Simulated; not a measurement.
**Equation of state of TbSe under PBEsol**

The structure is cubic, space group Fm-3m (No. 225). Conventional cell: a = 5.741 Å, b = 5.741 Å, c = 5.741 Å, α = 90.00°, β = 90.00°, γ = 90.00°. Around Tb (site symmetry m-3m) lie 6 Se at 2.87 Å. Around Se (site symmetry m-3m) lie 6 Tb at 2.87 Å.

The cell was scaled at fixed shape and fractions and run with an electronic-structure code, all-electron LAPW, scalar-relativistic; PBEsol, k mesh 8 × 8 × 8 on the cell of 2 atoms, fermi-dirac occupations of 0.05 eV, collinear spin, ferromagnetic start, no spin-orbit coupling. Energies are those that the program minimises, any entropy of the smearing included. The magnetic state is the one that the start led to, which needn't be the lowest. Plain semilocal runs treat an open f shell poorly.

```csv
V (Å³/atom),energy over the lowest row (meV/atom)
22.2331,19.919
22.7062,8.292
23.1792,1.834
23.6523,0.000
24.1253,2.293
24.5984,?
25.0714,17.605
```

Q: Fit the third-order Birch-Murnaghan form, give V0, B0 and B′, and predict the energy left open.

A: With y = (V0/V)^(2/3), E = E0 + (9 V0 B0/16) [(y - 1)³ B′ + (y - 1)² (6 - 4y)]. Least squares through the rows shown give V0 = 23.6173 Å³/atom, E0 = -0.014 meV, B0 = 70.42 GPa (1 eV/Å³ = 160.218 GPa) and B′ = 4.54, with a largest miss of 0.003 meV. At V = 24.5984 the form with these constants gives 8.294 meV; the run gave 8.295 meV an atom.

Time and hardware: the PBEsol equation of state behind this (2 atoms in its input) needed 17 min of wall time on 2 threads of Arm Neoverse V1. The host was shared, so the time is rough. The program was a development build.
